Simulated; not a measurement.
**Two-dimensional strain map in Si**

Method: DFT PBE+D3(BJ), scalar-relativistic, plane waves, PAW. The runs took a 420 eV cutoff, a Γ-centred 28×28×28 mesh and Gaussian smearing (0.15 eV). No spin polarisation. Energies are free energies at this smearing, counted from the undisturbed cell; pressure is positive in compression.

The undisturbed cell (relaxed at this level; with this scan's settings it stands at -0.6 GPa; this fcc form isn't the usual structure):

```yaml
crystal:
  lattice:
    - [0.00000, 1.90052, 1.90052]
    - [1.90052, 0.00000, 1.90052]
    - [1.90052, 1.90052, 0.00000]
  atoms:
    - { symbol: Si, position: [0.00000, 0.00000, 0.00000] }
```

The cell is strained by p along both x and y and by q along z, fractional coordinates fixed. Points are written (p, q).

Energy above the undisturbed cell in meV/atom (a dash: not computed):

```csv
p \ q,-0.050,-0.025,0.000,0.025,0.050
-0.050,98.7,66.6,42.3,24.0,11.5
-0.025,40.4,20.4,8.7,2.5,0.2
0.000,8.9,1.9,0.0,4.0,11.9
0.025,-1.0,3.6,12.4,24.4,40.5
0.050,7.2,21.8,40.0,60.8,83.8
```

Pressure in GPa:

```
 p \ q  -0.050  -0.025  0.000  0.025  0.050
-0.050    19.3    15.1   11.4    8.3    5.7
-0.025    11.2     7.7    4.7    2.1   -0.1
 0.000     4.8     1.9   -0.6   -2.7   -4.5
 0.025    -0.2    -2.6   -4.7   -6.4   -7.9
 0.050    -4.3    -6.2   -7.8   -9.2  -10.5
```

Timing: 25 of the runs behind this (PBE+D3(BJ) single point) needed 1.8 to 9.4 s of wall time each (median 5.8 s), on 2 threads of Intel Xeon at 2.7 GHz. Launch command: `dft run input.yaml --threads 2 --pin off --max-ram 5120MiB --backend cpu --events-out ev --progress --plain --runs-dir out`. The hosts were shared with other jobs. The program was a development build.
